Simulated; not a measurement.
## SCF settings study, Pt

Pt is taken as a measured crystal structure (space group Fm-3m), 1 atom in the cell. Source: COD entry 1011107, which need not be the ambient phase.

```
Pt
1.0
     0.00000    1.95550    1.95550
     1.95550    0.00000    1.95550
     1.95550    1.95550    0.00000
Pt
1
Direct
  0.00000 0.00000 0.00000
```

Numbers behind element symbols give the atom's place in this list.

Level of theory: development build ahead of 0.2.0, DFT, r2SCAN, PAW, plane waves, scalar-relativistic.

```json
{
  "Plane-wave cutoff": "500 eV",
  "k-point mesh": "12×12×12 (Γ-centred)",
  "Occupations": "Fermi–Dirac smearing, 0.1 eV",
  "Spin": "off"
}
```

The starting density is a sum of atomic densities corrected by a trained network, so it is already close to self-consistency.

Command:
```sh
dft run input.yaml --threads 2 --pin off --max-ram 5120MiB --backend cpu --events-out ev --progress --plain --runs-dir out
```

Machine: 2 threads of Arm Neoverse V1, on a shared host.

One run per row. The search for lower states is off throughout, and rows that name a mixer don't switch to direct minimisation unless they say so. “A, then B” is a new run with the settings A changed by B. Counts include iterations that the program adds to test a close or to solve more bands, and some failed runs stop two short of their limit.

```csv
settings,iteration limit,outcome,wall time (s),result against the default run
default SCF settings,default,converged in 6 iterations,1.6,reference
"linear mixing, β 0.05, no preconditioner",80,not converged after 80 iterations,7.5,slow
"linear mixing, β 0.05, no preconditioner, then Kerker preconditioner added",80,not converged after 80 iterations,8.3,slow
"linear mixing, β 0.05, no preconditioner, then mixing history raised to 8",80,converged in 9 iterations,1.9,the same free energy
"linear mixing, β 0.05, no preconditioner, then β raised to 0.5",80,converged in 9 iterations,1.8,the same free energy
"Broyden, β 0.5, history 8, no preconditioner",80,converged in 6 iterations,1.6,the same free energy
"Broyden, β 0.1, history 4, no preconditioner",80,converged in 9 iterations,1.9,the same free energy
"Broyden, β 0.3, preconditioner local Kerker",80,converged in 10 iterations,2.1,the same free energy
k-point mesh 6x6x6,80,converged in 6 iterations,0.8,"free energy shifted by -101 meV/atom, pressure 3.9 GPa against 6.8"
"cold smearing, width 0.05 eV",80,converged in 6 iterations,1.6,"free energy shifted by +27.6 meV/atom, zero-width estimate shifted by +4.1 meV/atom, pressure 6.6 GPa against 6.8"
cutoff 180 eV,80,converged in 7 iterations,0.73,"free energy shifted by +21414 meV/atom, so these numbers say nothing of the material, pressure -59.7 GPa against 6.8"
"linear mixing, β 0.3, no preconditioner",80,converged in 16 iterations,2.3,the same free energy
"Fermi–Dirac width 0.01 eV, no switch to direct minimisation",80,converged in 6 iterations,1.6,"free energy shifted by +27.8 meV/atom, zero-width estimate shifted by +4.4 meV/atom, pressure 6.6 GPa against 6.8"
"linear mixing, β 0.1, no preconditioner",80,converged in 50 iterations,5.1,the same free energy
```

With the default settings (MSR1 mixing, preconditioner none) the run converges, with no gap on the k-mesh. At the default threshold and band count the same state takes 6 iterations at best (“default SCF settings”) and 50 at worst (“linear mixing, β 0.1, no preconditioner”). 2 of 14 runs gave no result.
